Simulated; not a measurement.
# Ti2C: tests of the settings

One table from this session's results is given with a row withheld; the runs are named, their logs left out.

Computed with an electronic-structure code (DFT PBEsol, scalar-relativistic, plane waves, PAW for the base; runs at other levels say so in their headings and inputs, unless a step's input says otherwise).

1 further run of the same task is left out (set aside as unsound or not needed). Runs told in other sessions of the task aren't counted.

## The system as given

It takes space group R-3m (No. 166, trigonal). The conventional cell has a = 3.081 Å, b = 3.081 Å, c = 14.441 Å, α = 90.00°, β = 90.00°, γ = 120.00°. Around Ti (site symmetry 3m) lie 3 C at 2.11 Å. C (site symmetry -3m) has 6 Ti at 2.11 Å in its first shell of neighbours.

Structure file:

```
Ti C
1.0
     1.54070    0.88952    4.81377
    -1.54070    0.88952    4.81377
     0.00000   -1.77905    4.81377
Ti C
2 1
Direct
  0.24550 0.24550 0.24550
  0.75450 0.75450 0.75450
  0.50000 0.50000 0.50000
```

The structure comes from the Materials Project (structure only); it is used as listed.

## The base input

Input file input.yaml:

```yaml
crystal:
  lattice:
    - [1.540698181, 0.8895225095, 4.8137698526]
    - [-1.540698181, 0.8895225095, 4.8137698526]
    - [0.0, -1.779045019, 4.8137698526]
  atoms:
    - { symbol: Ti, position: [0.24549783, 0.24549783, 0.24549783] }
    - { symbol: Ti, position: [0.75450217, 0.75450217, 0.75450217] }
    - { symbol: C, position: [0.5, 0.5, 0.5] }
basis:
  ecutwfc: 420
kpoints:
  mp_grid: { grid: [18, 18, 18] }
hamiltonian:
  xc: pbesol
scf:
  occupations: { method: gaussian, width: 0.1 }
output:
  forces: true
  stress: true
  eigenvalues: true
  populations: true
```

Its results, from an earlier run: -1732.1965 eV/atom at zero smearing, pressure -4.69 GPa, largest force 0.199 eV/Å, no gap on the mesh, in 7 SCF cycles and 44 s.

The first run:

Input file input.yaml:

```yaml
crystal:
  lattice:
    - [1.540698181, 0.8895225095, 4.8137698526]
    - [-1.540698181, 0.8895225095, 4.8137698526]
    - [0.0, -1.779045019, 4.8137698526]
  atoms:
    - { symbol: Ti, position: [0.24549783, 0.24549783, 0.24549783] }
    - { symbol: Ti, position: [0.75450217, 0.75450217, 0.75450217] }
    - { symbol: C, position: [0.5, 0.5, 0.5] }
basis:
  ecutwfc: 420
kpoints:
  mp_grid: { grid: [18, 18, 18] }
hamiltonian:
  xc: lda
scf:
  occupations: { method: gaussian, width: 0.1 }
output:
  forces: true
  stress: true
  eigenvalues: true
relax:
  adjacent_minimum: "off"
  f_tol: 0.01
  max_steps: 60
  cell: { stress_tol: 0.05 }
```

Started as:

```console
$ dft run input.yaml --threads 1 --pin off --max-ram 2560MiB --backend cpu --events-out ev --progress --plain --runs-dir out
```

Among the steps run: Relaxing with functional LDA; Relaxation, functional: PBEsol; Relaxation, functional: PBE; Relaxation, functional: r2SCAN.

One table of the session follows, with a row left open; its other results are not shown here.

```
functional  a (Å)   c (Å)  volume (Å³/atom)
       LDA      ?       ?                 ?
    PBEsol  3.053  14.318             12.84
       PBE  3.084  14.482             13.25
    r2SCAN  3.078  14.463             13.18
```

Q: Estimate the row for LDA from the others.

As computed: a (Å): 3.027; c (Å): 14.165; volume (Å³/atom): 12.49. In the column «a (Å)» it is the lowest.

Wall-clock times with 3 atoms in the input, where recorded: PBEsol single point, 22 s; PBE cell relaxation, 4.3 min; PBEsol cell relaxation, 4.8 min; r2SCAN cell relaxation, 5.9 min; LDA cell relaxation, 6 min. They ran on one thread of AMD EPYC 7R43 (Zen 3) or Intel Xeon at 2.5 GHz (Skylake/Cascade Lake). The times give a sense of scale, and aren't a controlled comparison. The hosts were shared with other jobs. The program was a development build.
